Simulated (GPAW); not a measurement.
# TiCo (Pm-3m) in GPAW: settings compared, part 2 of 2

GPAW 26.7.0. Earlier steps stand in the parts before.

## (3) Equation of state, r2SCAN, collinear spin, ferromagnetic start

File run.py:

```python
from ase import Atoms
from ase.eos import EquationOfState
from ase.io import Trajectory
from ase.units import GPa
from gpaw import GPAW, PW

atoms = Atoms(['Co', 'Ti'],
              cell=[[2.98611099, 0.0, 0.0],
                    [0.0, 2.98611099, 0.0],
                    [0.0, 0.0, 2.98611099]],
              scaled_positions=[[0.5, 0.5, 0.5],
                                [0.0, 0.0, 0.0]],
              pbc=True)
atoms.set_initial_magnetic_moments([2.0, 1.0])

traj = Trajectory('eos.traj', 'w')
volumes, energies = [], []
for x in [0.94, 0.96, 0.98, 1.0, 1.02, 1.04, 1.06]:
    a = atoms.copy()
    a.set_cell(atoms.cell * x**(1 / 3), scale_atoms=True)
    calc = GPAW(mode=PW(600),
                xc='MGGA_X_R2SCAN+MGGA_C_R2SCAN',
                kpts={'size': (9, 9, 9), 'gamma': True},
                occupations={'name': 'fermi-dirac', 'width': 0.05},
                nbands=23,
                convergence={'density': 1e-05, 'energy': 1e-05},
                maxiter=150,
                txt=f'eos-{x:.2f}.txt')
    a.calc = calc
    energies.append(a.get_potential_energy(force_consistent=True))
    volumes.append(a.get_volume())
    p = -a.get_stress()[:3].mean() / GPa
    calc.write(f'eos-{x:.2f}.gpw')
    traj.write(a)
    print(f'{x:.2f} {volumes[-1]:10.4f} A^3 {energies[-1]:14.6f} eV {p:9.3f} GPa', flush=True)

v0, e0, B = EquationOfState(volumes, energies, eos='birchmurnaghan').fit()
print(f'V0 = {v0:.4f} A^3, E0 = {e0:.6f} eV, B0 = {B / GPa:.2f} GPa')
```

Potentials or basis: GPAW PAW data sets (gpaw-data 1.2.1), pw.

Command:

```console
OMP_NUM_THREADS=1 python run.py
```

The program printed:

```text
__  _  _
 | _ |_)|_||  |
 |__||  | ||/\| - 26.7.0

Input parameters:
  mode=PW(ecut=600.0),
  convergence={'density': 1e-05, 'energy': 1e-05},
  kpts=MonkhorstPack(size=(9, 9, 9), gamma=True),
  maxiter=150,
  nbands=23,
  occupations=Occupations(name='fermi-dirac', width=0.05),
  xc=XC(name='MGGA_X_R2SCAN+MGGA_C_R2SCAN')

Diagonalizing LCAO Hamiltonian
Converting LCAO to pw mode
   .------.
  /|      |
 * |      |
 | | Co   |
 | .------.
 |/      /
 Ti-----*

Atoms  # Å, Bohr magnetons
|   | symbol |        x |        y |        z |    initial magnetic moments |
|---|--------|----------|----------|----------|-----------------------------|
| 0 |     Co | 1.472877 | 1.472877 | 1.472877 | ( 0.0000,  0.0000,  2.0000) |
| 1 |     Ti | 0.000000 | 0.000000 | 0.000000 | ( 0.0000,  0.0000,  1.0000) |

Unit cell  # Å
| periodic |        x |        y |        z |  lengths |    angles |
|----------|----------|----------|----------|----------|-----------|
|      yes | 2.945753 | 0.000000 | 0.000000 | 2.945753 | 90.000000 |
|      yes | 0.000000 | 2.945753 | 0.000000 | 2.945753 | 90.000000 |
|      yes | 0.000000 | 0.000000 | 2.945753 | 2.945753 | 90.000000 |

Number of symmetries: 48
Symmetry operations  # r_c * U_cc + t_c -> r_c
|    | kind |            matrix            |
|----|------|------------------------------|
|  0 |  E   |  1, 0, 0,  0, 1, 0,  0, 0, 1 |
|  1 |  σ   |  1, 0, 0,  0, 1, 0,  0, 0,-1 |
|  2 |  σ   |  1, 0, 0,  0, 0, 1,  0, 1, 0 |
|  3 |  C4  |  1, 0, 0,  0, 0, 1,  0,-1, 0 |
|  4 |  C4  |  1, 0, 0,  0, 0,-1,  0, 1, 0 |
|  5 |  σ   |  1, 0, 0,  0, 0,-1,  0,-1, 0 |
|  6 |  σ   |  1, 0, 0,  0,-1, 0,  0, 0, 1 |
|  7 |  C2  |  1, 0, 0,  0,-1, 0,  0, 0,-1 |
|  8 |  σ   |  0, 1, 0,  1, 0, 0,  0, 0, 1 |
|  9 |  C2  |  0, 1, 0,  1, 0, 0,  0, 0,-1 |
| 10 |  C3  |  0, 1, 0,  0, 0, 1,  1, 0, 0 |
| 11 |  S6  |  0, 1, 0,  0, 0, 1, -1, 0, 0 |
| 12 |  S6  |  0, 1, 0,  0, 0,-1,  1, 0, 0 |
| 13 |  C3  |  0, 1, 0,  0, 0,-1, -1, 0, 0 |
| 14 |  C4  |  0, 1, 0, -1, 0, 0,  0, 0, 1 |
| 15 |  S4  |  0, 1, 0, -1, 0, 0,  0, 0,-1 |
| 16 |  C3  |  0, 0, 1,  1, 0, 0,  0, 1, 0 |
| 17 |  S6  |  0, 0, 1,  1, 0, 0,  0,-1, 0 |
| 18 |  σ   |  0, 0, 1,  0, 1, 0,  1, 0, 0 |
| 19 |  C4  |  0, 0, 1,  0, 1, 0, -1, 0, 0 |
| 20 |  C2  |  0, 0, 1,  0,-1, 0,  1, 0, 0 |
| 21 |  S4  |  0, 0, 1,  0,-1, 0, -1, 0, 0 |
| 22 |  S6  |  0, 0, 1, -1, 0, 0,  0, 1, 0 |
| 23 |  C3  |  0, 0, 1, -1, 0, 0,  0,-1, 0 |
| 24 |  S6  |  0, 0,-1,  1, 0, 0,  0, 1, 0 |
| 25 |  C3  |  0, 0,-1,  1, 0, 0,  0,-1, 0 |
| 26 |  C4  |  0, 0,-1,  0, 1, 0,  1, 0, 0 |
| 27 |  σ   |  0, 0,-1,  0, 1, 0, -1, 0, 0 |
| 28 |  S4  |  0, 0,-1,  0,-1, 0,  1, 0, 0 |
| 29 |  C2  |  0, 0,-1,  0,-1, 0, -1, 0, 0 |
| 30 |  C3  |  0, 0,-1, -1, 0, 0,  0, 1, 0 |
| 31 |  S6  |  0, 0,-1, -1, 0, 0,  0,-1, 0 |
| 32 |  C4  |  0,-1, 0,  1, 0, 0,  0, 0, 1 |
| 33 |  S4  |  0,-1, 0,  1, 0, 0,  0, 0,-1 |
| 34 |  S6  |  0,-1, 0,  0, 0, 1,  1, 0, 0 |
| 35 |  C3  |  0,-1, 0,  0, 0, 1, -1, 0, 0 |
| 36 |  C3  |  0,-1, 0,  0, 0,-1,  1, 0, 0 |
| 37 |  S6  |  0,-1, 0,  0, 0,-1, -1, 0, 0 |
| 38 |  σ   |  0,-1, 0, -1, 0, 0,  0, 0, 1 |
| 39 |  C2  |  0,-1, 0, -1, 0, 0,  0, 0,-1 |
| 40 |  σ   | -1, 0, 0,  0, 1, 0,  0, 0, 1 |
| 41 |  C2  | -1, 0, 0,  0, 1, 0,  0, 0,-1 |
| 42 |  C2  | -1, 0, 0,  0, 0, 1,  0, 1, 0 |
| 43 |  S4  | -1, 0, 0,  0, 0, 1,  0,-1, 0 |
| 44 |  S4  | -1, 0, 0,  0, 0,-1,  0, 1, 0 |
| 45 |  C2  | -1, 0, 0,  0, 0,-1,  0,-1, 0 |
| 46 |  C2  | -1, 0, 0,  0,-1, 0,  0, 0, 1 |
| 47 |  i   | -1, 0, 0,  0,-1, 0,  0, 0,-1 |

BZ-sampling:
  Number of BZ points: 729
  Number of IBZ points: 35

  Monkhorst-Pack size: [9, 9, 9]
  Monkhorst-Pack shift: [0, 0, 0]

K-points  # in reciprocal-cell coordinates
|     |                                coordinates |     weight |
|-----|--------------------------------------------|------------|
|   0 | (  0.00000000,   0.00000000,   0.00000000) | 0.00137174 |
|   1 | (  0.11111111,   0.00000000,   0.00000000) | 0.00823045 |
|   2 | (  0.11111111,   0.11111111,   0.00000000) | 0.01646091 |
|   3 | (  0.11111111,   0.11111111,   0.11111111) | 0.01097394 |
|   4 | (  0.22222222,   0.00000000,   0.00000000) | 0.00823045 |
|   5 | (  0.22222222,   0.11111111,   0.00000000) | 0.03292181 |
|   6 | (  0.22222222,   0.11111111,   0.11111111) | 0.03292181 |
|   7 | (  0.22222222,   0.22222222,   0.00000000) | 0.01646091 |
|   8 | (  0.22222222,   0.22222222,   0.11111111) | 0.03292181 |
|   9 | (  0.22222222,   0.22222222,   0.22222222) | 0.01097394 |
| ... |                                            |            |
|  34 | (  0.44444444,   0.44444444,   0.44444444) | 0.01097394 |

Plane wave coefficients: 870
Cutoff: 600.0 eV

Spin-components: 2 (collinear spins)
Bands:           23
Projectors:      12
Spin-degeneracy: 1
Datatype:        complex128

Parallelization:
  kpt:    1
  domain: 1
  band:   1

Density:
  Valence electrons: 21.0
  Components: 2
  Grid points: [18 18 18]
  Charge: 0.0  # |e|

Potential:
  Grid points: [18 18 18]

species:
  Co:
    name:    Cobalt
    Z:       27.0
    valence: 9
    core:    18
    charge:  0.0  # [|e|]
    compensation charges:
      type: gauss
      rc: 0.32  # [Å]
      lmax: 2
    cutoffs:
      filter: 1.87  # [Å]
      core: 2.55  # [Å]
    projectors
    | kind |    occ | energy [eV] | rcut [Å] |
    |------|--------|-------------|----------|
    |   4s |  2.000 |      -5.469 |    1.005 |
    |   4p |  0.000 |      -1.277 |    1.058 |
    |   3d |  7.000 |      -8.205 |    1.005 |
    |    s |        |      21.742 |    1.005 |
    |    p |        |      25.934 |    1.058 |
    |    d |        |      19.007 |    1.005 |

    Using partial waves for Co as LCAO basis

  Ti:
    name:    Titanium
    Z:       22.0
    valence: 12
    core:    10
    charge:  0.0  # [|e|]
    compensation charges:
      type: gauss
      rc: 0.38  # [Å]
      lmax: 2
    cutoffs:
      filter: 2.23  # [Å]
      core: 1.02  # [Å]
    projectors
    | kind |    occ | energy [eV] | rcut [Å] |
    |------|--------|-------------|----------|
    |   3s |  2.000 |     -62.623 |    1.270 |
    |   4s |  2.000 |      -4.466 |    1.270 |
    |   3p |  6.000 |     -38.862 |    1.058 |
    |   4p |  0.000 |      -1.466 |    1.058 |
    |   3d |  2.000 |      -4.258 |    1.058 |
    |    d |        |      22.953 |    1.058 |

    Using partial waves for Ti as LCAO basis

Reference energy: -61126.724187  # eV

eigensolver:
  PPCG
  Converge bands: occupied
  niter=2

density mixing:
  MSR1-Mixer
  Pratt-step length: 0.05
  Maximum mixing coefficient: 0.75
  Old densities: 10
  SVD Regularization: 0.005
  Good broyden scale: 1.0
  Trust region scale: 1.0
  Backstep threshold: 4.0
  History deletion threshold: 6.0
  Fourier metric: weight=20.0, sigma=0.015

occupation numbers:
  Fermi-Dirac:
    width: 0.0500  # eV

poisson solver:
  ecut: 4800.0  # eV

xc functional:
  name: MGGA_X_R2SCAN+MGGA_C_R2SCAN with 2 nearest neighbor stencil

convergence criteria:
- Maximum integral of absolute [dens]ity change: 1e-05 electrons / valence electron
- Maximum [total energy] change in last 3 cyles: 1e-05 eV / valence electron
- Maximum integral of absolute [eigenst]ate change: 4e-08 eV^2 / valence electron
maximum number of iterations: 150

SCF iterations
|iter     | |      energy | eigst |  dens |  magmom |
|---------|-|-------------|-------|-------|---------|
|iter:   1| |  -28.927014 | +0.19 |       |  +3.0077|
|iter:   2| |  -25.527066 | -1.35 | -0.74 |  +2.9095|
|iter:   3| |  -25.665609 | -1.45 | -0.79 |  +2.1429|
|iter:   4| |  -26.024298 | -1.85 | -0.99 |  +1.8618|
|iter:   5| |  -25.719550 | -2.38 | -0.98 |  +1.4689|
|iter:   6| |  -25.837928 | -2.69 | -1.52 |  +0.9876|
|iter:   7| |  -25.846493 | -3.79 | -2.03 |  +0.9251|
|iter:   8| |  -25.854742 | -3.33 | -2.17 |  +0.8941|
|iter:   9| |  -25.855728 | -3.60 | -2.48 |  +0.8559|
|iter:  10| |  -25.856578 | -4.12 | -2.41 |  +0.8725|
|iter:  11| |  -25.856658 | -5.56 | -3.05 |  +0.8627|
|iter:  12| |  -25.856663c| -5.95 | -3.64 |  +0.8642|
|iter:  13| |  -25.856658c| -6.72 | -3.94 |  +0.8641|
|iter:  14| |  -25.856658c| -8.05c| -4.46 |  +0.8641|
|iter:  15| |  -25.856659c| -7.83c| -4.77 |  +0.8641|
|iter:  16| |  -25.856659c| -8.65c| -5.43c|  +0.8640|

Converged in 16 steps
Energy contributions relative to reference atoms: (reference = -61126.724187)

Energy contributions:
  Kinetic:          22.467080
  Coulomb:         -19.834207
  Zero:             -0.184441
  External:          0.000000
  Xc:              -28.298186
  Entropy:          -0.013811
  Spinorbit:         0.000000
  ----------------------------
  Free energy:     -25.863565
  Extrapolated:    -25.856659

dipole moment: (-9.407782, -9.407782, -9.407782)  # |e|*Ang

Total magnetic moment: (0.000000, 0.000000, 0.864038)

Local magnetic moments
|        x |        y |         z |
|----------|----------|-----------|
| 0.000000 | 0.000000 |  1.291033 |  # Co   0
| 0.000000 | 0.000000 | -0.180031 |  # Ti   1

Fermi level: 10.729
Eigenvalues  # (at kpt = [0.000, 0.000, 0.000])
| band index |      eig [eV] | occ [0-1] |      eig [eV] | occ [0-1] |
|------------|---------------|-----------|---------------|-----------|
|          0 |       -48.561 |     1.000 |       -48.803 |     1.000 |
|        ... |               |           |               |           |
|          2 |       -23.606 |     1.000 |       -23.841 |     1.000 |
|          3 |       -23.606 |     1.000 |       -23.841 |     1.000 |
|          4 |         2.556 |     1.000 |         2.125 |     1.000 |
|          5 |         5.829 |     1.000 |         7.027 |     1.000 |
|          6 |         5.829 |     1.000 |         7.027 |     1.000 |
|          7 |         8.353 |     1.000 |         9.225 |     1.000 |
[... 8 lines left out ...]
|         16 |        20.277 |     0.000 |        20.264 |     0.000 |
|         17 |        20.277 |     0.000 |        20.264 |     0.000 |
|        ... |               |           |               |           |
|         22 |        33.083 |     0.000 |        32.779 |     0.000 |

No gap
No difference between direct/indirect transitions

Stress tensor  # eV/Ang^3
|         x |         y |         z |
|-----------|-----------|-----------|
| -0.046015 | -0.000000 |  0.000000 |
| -0.000000 | -0.046015 |  0.000000 |
|  0.000000 |  0.000000 | -0.046015 |

# Writing to eos-0.96.gpw (mode='')
```

Hardware: 1 thread of Arm Neoverse V2, shared host.

What came out:

| Quantity | Value |
| --- | --- |
| Equilibrium volume | 13.42 Å³/atom (rough: see the caveat) |
| Bulk modulus | 158 GPa (rough) |

Energy against volume, from the lowest point:
```tsv
volume (Å³/atom)	energy (meV/atom)
12.515	33.41
12.781	15.78
13.047	4.78
13.313	0.00
13.580	0.50
13.846	5.90
14.112	15.84
```

Caveat: the PAW data sets were made with another functional, which shifts forces and pressure a little.
